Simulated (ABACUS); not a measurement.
Crystal: FeSi2 (Linzhiite).

```
Fe Si
1.0
     2.68400    0.00000    0.00000
     0.00000    2.68400    0.00000
     0.00000    0.00000    5.12800
Fe Si
1 2
Direct
  0.00000 0.00000 0.00000
  0.50000 0.50000 0.73000
  0.50000 0.50000 0.27000
```

| Quantity | Value |
| --- | --- |
| Program | ABACUS 3.10.1 |
| Task | single point |
| Functional | PBE |
| Potentials or basis | PseudoDojo NC SR 0.4.1 PBE standard |
| Cutoff | 1225 eV |
| Density cutoff | 4898 eV |
| Basis | plane waves |
| k mesh | 10 × 10 × 5 |
| Occupations | fermi-dirac, width 0.05 eV |
| Spin | collinear spin, ferromagnetic start |
| Starting moments | [3.0, 0.0, 0.0] μB |

On this cell: pressure 3.7 GPa; largest force 0.451 eV/Å; net moment 0.12 μB per cell; band gap on the k mesh none (metal or under the smearing width).

The same run follows on a disturbed copy (atoms moved at random, drawn with an rms of 0.05 Å):

```
CELL_PARAMETERS angstrom
2.68400 0.00000 0.00000
0.00000 2.68400 0.00000
0.00000 0.00000 5.12800
ATOMIC_POSITIONS crystal
Fe 0.98344 0.99065 0.99585
Si 0.51457 0.50864 0.73336
Si 0.48950 0.48977 0.26766
```

Task: What does the disturbed cell give?

Result: The energy (extrapolated to zero smearing) moves by +17.0 meV/atom; pressure 4.8 GPa; largest force 1.290 eV/Å; net moment 0.13 μB per cell; band gap on the k mesh none (metal or under the smearing width).

Forces on the atoms (eV/Å):
```
Fe   0.509  0.247  0.426
Si  -0.486 -0.294 -1.158
Si  -0.023  0.046  0.732
```

Stress tensor (GPa, compression positive):
```
5.81 0.38 1.83
0.38 5.92 1.34
1.83 1.34 2.73
```

Of two timed runs behind this (PBE single point; inputs of 3 atoms), the shorter took 28 s of wall time and the longer 89 s, on 4 MPI ranks of Intel Xeon Platinum 8488C (Sapphire Rapids). Launch command: `OMP_NUM_THREADS=1 mpirun -np 4 abacus > log`. The hosts were shared with other jobs, which can slow a run.
